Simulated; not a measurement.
Runs of the program on CaNi3. It takes space group R-3m (No. 166, trigonal). The conventional cell has a = 4.977 Å, b = 4.977 Å, c = 23.991 Å, α = 90.00°, β = 90.00°, γ = 120.00°. Around Ni (site symmetry -3m) lie 6 Ni at 2.50 Å. Ni (site symmetry 3m) has 6 Ni at 2.41 to 2.43 Å as nearest neighbours. Ni (site symmetry m) is surrounded by 7 Ni at 2.41 to 2.50 Å. Ca (site symmetry -3m) has 18 Ni at 2.87 to 3.16 Å as nearest neighbours. Ca (site symmetry 3m) has 12 Ni at 2.87 to 3.05 Å and 3 Ca at 3.14 Å as nearest neighbours. The cell is a database's computed one.

| task | level | cell | smearing | points for each segment of the path | gap on the mesh (eV) | pressure (GPa) | moment (μB) | relaxed volume (Å³/atom) | largest force (eV/Å) |
| --- | --- | --- | --- | --- | --- | --- | --- | --- | --- |
| relaxation of cell and atoms | revPBE+D4 | relaxed | fermi-dirac 0.05 eV | - | - | 0.0 | 2.37 | 14.25 | 0.01 |
| relaxation of cell and atoms | RPBE+D4 | relaxed | fermi-dirac 0.05 eV | - | - | 0.0 | (b) | 14.30 | - |
| relaxation of cell and atoms | PBE | relaxed | fermi-dirac 0.05 eV | - | - | 0.0 | 2.44 | 14.64 | - |
| single point | PBE | as given | gaussian 0.014 eV | - | none | 2.6 | 2.43 | - | 0.03 |
| relaxation of cell and atoms | revPBE | relaxed | fermi-dirac 0.05 eV | - | none | 0.0 | 2.60 | 15.04 | - |
| relaxation of cell and atoms | PBEsol+D3(BJ) | relaxed | fermi-dirac 0.05 eV | - | - | 0.0 | (a) | 13.34 | 0.01 |
| single point | PBE | as given | gaussian 0.011 eV | - | none | 2.6 | 2.44 | - | 0.03 |
| band structure | LDA | as given | fermi-dirac 0.05 eV | 10 | none | -8.5 | 1.88 | - | 0.13 |

Alike in all rows: potentials or basis built-in PAW; spin collinear, ferromagnetic start; k mesh 6 × 6 × 6; cutoff (eV) 420.

Question: Estimate the missing entries.

Answer: (a) 1.95; (b) 2.40.

Caveats: the plane-wave basis is chosen anew once the cell has moved, so the energies of steps on either side of that aren't comparable (some runs); the PAW data sets come from PBE, with cores solved anew for the run's functional, which leaves a small shift of forces and pressure (some runs).

A gap of «none» marks a metal or a gap under the smearing width.

Wall times with 12 atoms in the input: PBE single point (2 runs), 86 to 99 s each; LDA band structure, 3.4 min; revPBE+D4 cell relaxation, 4.6 min; PBEsol+D3(BJ) cell relaxation, 4.7 min; PBE cell relaxation, 5.1 min; RPBE+D4 cell relaxation, 5.7 min; revPBE cell relaxation, 9.7 min. They ran on 4 threads of Intel Xeon at 2.5 GHz (Skylake/Cascade Lake). Launch command: `dft run input.yaml --threads 4 --pin off --max-ram 11264MiB --backend cpu --events-out ev --progress --plain --runs-dir out`. This isn't a like-for-like benchmark. The hosts were shared with other jobs. The program was a development build.
